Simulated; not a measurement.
# Elastic constants of NbN at 35 GPa (stress–strain coefficients): input and output

Computed with DFT LDA, scalar-relativistic, plane waves, PAW.

Launched with:
```bash
dft run input.yaml --threads 1 --pin off --max-ram 3072MiB --backend cpu --events-out ev --progress --plain --runs-dir out
```

Input (bare energies are in eV):
```yaml
crystal:
  lattice:
    - [2.8638631819, 0.0, 0.0]
    - [-1.431931591, 2.4801782685, 0.0]
    - [0.0, 0.0, 5.3261711424]
  atoms:
    - { symbol: Nb, position: [0.3333333333, 0.6666666667, 0.25] }
    - { symbol: Nb, position: [0.6666666667, 0.3333333333, 0.75] }
    - { symbol: "N", position: [0.0, 0.0, 0.0] }
    - { symbol: "N", position: [0.0, 0.0, 0.5] }
basis:
  ecutwfc: 420
kpoints:
  mp_grid: { grid: [18, 18, 8] }
hamiltonian:
  xc: lda
scf:
  occupations: { method: fermi_dirac, width: 0.15 }
output:
  forces: true
  stress: true
  eigenvalues: true
elastic:
  mode: relaxed_ion
  amplitude: 0.005
  stencil: two_point
```

From the output:
```
--- Elastic constants: 3 strain directions × 2 members + reference (group order 24) ---
  dense FFT box of the reference and of every strained cell: 20×20×36
  strains applied: 11, 33, 23; error gains: componentwise 1.00 (the most a stress slope's error grows in a printed constant), spectral 1.41 (1 for all six strains in a standard setting)
  C = ∂σ_k/∂η_j (tension-positive GPa; Voigt order 11 22 33 23 13 12):
       829.132    356.018    315.522      0.000      0.000     -0.000
       356.018    829.132    315.522      0.000      0.000     -0.000
       315.439    315.439    879.627      0.000      0.000     -0.000
         0.000      0.000      0.000    305.740      0.000      0.000
         0.000      0.000      0.000     -0.000    305.740      0.000
        -0.000      0.000      0.000      0.000      0.000    236.557
  reference stress σ⁰ (GPa):    -34.999    -34.999    -35.002     -0.000     -0.000     -0.000
  C* (energy form; C + prestress term) asymmetry max|C*_kj − C*_jk| = 8.576e-2 GPa — a small one proves nothing (zero by symmetry where the batch's group is 432, −43m or m−3m); a large one is finite-difference/SCF noise where every solve ...
  moduli (Voigt/Reuss/Hill, GPa): K = 501.32/501.30/501.31   G = 273.00/269.36/271.18   E = 689.26   ν = 0.271
  mechanically stable: yes (min eigenvalue of sym C = 236.56 GPa)
  the stresses are not corrected for the forces that the relaxations left standing (`elastic.f_tol`)
  strain η (Voigt 11):  stress-route row diagonal C_11 = 829.13 GPa, energy-path curvature d²(F+E_count+ΔE)/dδ²/Ω₀ = 829.19 GPa
         δ    σ_11 (GPa) F (eV) n_scf n_hpsi n_pw
    -5.000e-3     -39.2003       -9638.0980280       2   93607    750   relax 3 steps, max|allowed force component| 1.64e-6 eV/Å
     5.000e-3     -30.9090       -9638.1807250       2   92811    756   relax 3 steps, max|allowed force component| 6.01e-8 eV/Å
  strain η (Voigt 33):  stress-route row diagonal C_33 = 879.63 GPa, energy-path curvature d²(F+E_count+ΔE)/dδ²/Ω₀ = 879.63 GPa
         δ    σ_33 (GPa) F (eV) n_scf n_hpsi n_pw
    -5.000e-3     -39.4468       -9638.0978927       8   86092    752   relax 0 steps, max|allowed force component| 9.25e-17 eV/Å
     5.000e-3     -30.6506       -9638.1805265       7   73950    756   relax 0 steps, max|allowed force component| 1.53e-16 eV/Å
  strain η (Voigt 23):  stress-route row diagonal C_44 = 305.74 GPa, energy-path curvature d²(F+E_count+ΔE)/dδ²/Ω₀ = 323.30 GPa
         δ    σ_23 (GPa) F (eV) n_scf n_hpsi n_pw
    -5.000e-3      -1.5287       -9638.1408581       2  143655    752   relax 3 steps, max|allowed force component| 2.48e-7 eV/Å
     5.000e-3       1.5287       -9638.1408581       2  143503    752   relax 3 steps, max|allowed force component| 3.54e-6 eV/Å
```

Time: 9.8 min on 1 thread of Intel(R) Xeon(R) Processor @ 2.50GHz (Skylake/Cascade Lake) (shared host), peak memory 0.8 GiB.

In a metal, frequencies and elastic constants depend on the k mesh and the smearing, soft modes and shear constants most. Other phases may be more stable at this pressure.

This form isn't the usual stable structure of the compound at low pressure.